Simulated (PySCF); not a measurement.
AlAs:

```
As Al
1.0
     0.00000    2.83040    2.83040
     2.83040    0.00000    2.83040
     2.83040    2.83040    0.00000
As Al
1 1
Direct
  0.75000 0.75000 0.75000
  0.00000 0.00000 0.00000
```

Base run:

| Item | Value |
| --- | --- |
| Program | PySCF 2.14.0 |
| Functional | LDA |
| Potentials or basis | DZVP-MOLOPT-SR/GTH-PBE (potentials made for PBE) |
| k mesh | 5 × 5 × 5 |
| Occupations | fermi-dirac, width 0.05 eV |
| Spin | no spin polarisation |

Its results: band gap on the k mesh 1.58 eV, indirect (least direct gap 2.03 eV).

Task: The run is repeated on the same cell with these changes: functional from LDA to PBEsol; k mesh from 5 × 5 × 5 to 8 × 8 × 8. What comes out?

Result: Band gap on the k mesh 1.45 eV, indirect (least direct gap 2.04 eV).

Several settings changed at once, so the effect can't be laid on one alone.

Caveats: the basis of atomic orbitals isn't converged, which shifts pressures, moduli and gaps; the mesh misses the band edges, which the band path finds closer together (some runs).

Of two timed runs behind this (inputs of 2 atoms), the shorter took 58 s of wall time and the longer 4.1 min, on 2 to 4 threads of Intel Xeon at 2.5 GHz (Skylake/Cascade Lake). The hosts were shared with other jobs, which can slow a run.
